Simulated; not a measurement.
# BaO: short molecular dynamics at 1800 K

Theory: DFT PBEsol, scalar-relativistic, plane waves, PAW. Settings: plane waves to 420 eV, k-mesh 2×2×2 (shifted by 0.5, 0.5, 0.5 steps), Fermi–Dirac smearing 0.16 eV. The mesh is coarse. Spin–orbit coupling is left out, which matters for the heavy elements here. No spin polarisation.

16 atoms, starting at 1.06 times the perfect crystal's volume (space group P4/nmm, not the usual structure, the cell as given, not relaxed at this level); Langevin thermostat at 1800 K (friction 0.05 fs⁻¹), fixed cell; 30 steps of 8 fs. The run is short and not equilibrated. The time step is too long for these atoms, so the motion is inaccurate.

First frame:

```
CELL_PARAMETERS angstrom
-4.85256 4.85256 4.02885
4.85256 -4.85256 4.02885
4.85256 4.85256 -4.02885
ATOMIC_POSITIONS crystal
Ba 0.38623 0.13623 0.25000
Ba 0.88623 0.63623 0.25000
Ba 0.88623 0.13623 0.75000
Ba 0.38623 0.63623 0.75000
Ba 0.36377 0.61377 0.25000
Ba 0.86377 0.11377 0.25000
Ba 0.86377 0.61377 0.75000
Ba 0.36377 0.11377 0.75000
O 0.25000 0.25000 0.50000
O 0.75000 0.75000 0.50000
O 0.75000 0.25000 0.00000
O 0.25000 0.75000 0.00000
O 0.00000 0.00000 0.00000
O 0.50000 0.50000 0.00000
O 0.50000 0.00000 0.50000
O 0.00000 0.50000 0.50000
```

* Mean temperature over the second half: 1731 K
* Mean pressure over the second half (kinetic part included): -1.4 GPa
* Mean potential energy above the perfect crystal (as given, at volume ratio 1; besides heat the difference comes from the volume, 6 % larger, and the crystal's own forces of up to 0.36 eV/Å and pressure of -4.9 GPa; its own run had another smearing, without effect beside its gap): 181 meV/atom
* Mean-square drift of Ba from first to last step (mean shift of all atoms removed): 0.18 Å²
* Mean-square drift of O from first to last step (mean shift of all atoms removed): 0.40 Å²

Pair distribution functions g(r), second half of the run, up to half the cell's height:

```
r (Å) Ba-O  O-O
 2.05   0.0  0.0
 2.15   0.5  0.0
 2.25   1.7  0.0
 2.35   2.7  0.0
 2.45   2.9  0.0
 2.55   3.9  0.0
 2.65   3.4  0.0
 2.75   1.9  0.0
 2.85   1.7  0.1
 2.95   1.2  1.1
 3.05   1.2  1.3
```

Along the run (potential energy from its first value; pressure with the kinetic part):

```csv
t (fs),T (K),ΔE_pot (meV/atom),P (GPa)
0.0,1688,0.0,-6.4
8.0,1810,12.5,-5.9
16.0,1495,36.1,-5.3
24.0,1406,52.1,-4.5
32.0,1555,68.3,-3.5
40.0,1301,86.8,-2.9
48.0,900,90.0,-2.6
56.0,1133,96.6,-1.9
64.0,1539,114.7,-1.0
72.0,1598,118.2,-0.9
80.0,1912,102.2,-1.1
88.0,1119,97.0,-1.7
96.0,1811,91.9,-1.2
104.0,1423,102.0,-1.0
112.0,1587,128.8,-0.3
120.0,1041,157.6,-0.1
128.0,1538,148.1,-0.2
136.0,1780,113.3,-1.0
144.0,1803,98.7,-1.8
152.0,1757,109.8,-2.0
160.0,1783,112.6,-1.9
168.0,1566,114.8,-1.8
176.0,1471,111.0,-1.8
184.0,1669,103.0,-1.8
192.0,1884,108.8,-1.4
200.0,1457,129.6,-1.1
208.0,1910,148.4,-0.7
216.0,1598,154.9,-1.1
224.0,2366,150.2,-1.2
232.0,2012,147.6,-2.1
240.0,2064,157.5,-2.2
```

Cost: 1 run of about 3.6 core-minutes (earlier runs that led there not counted), on Intel Xeon 6975P-C (Granite Rapids) (shared hosts).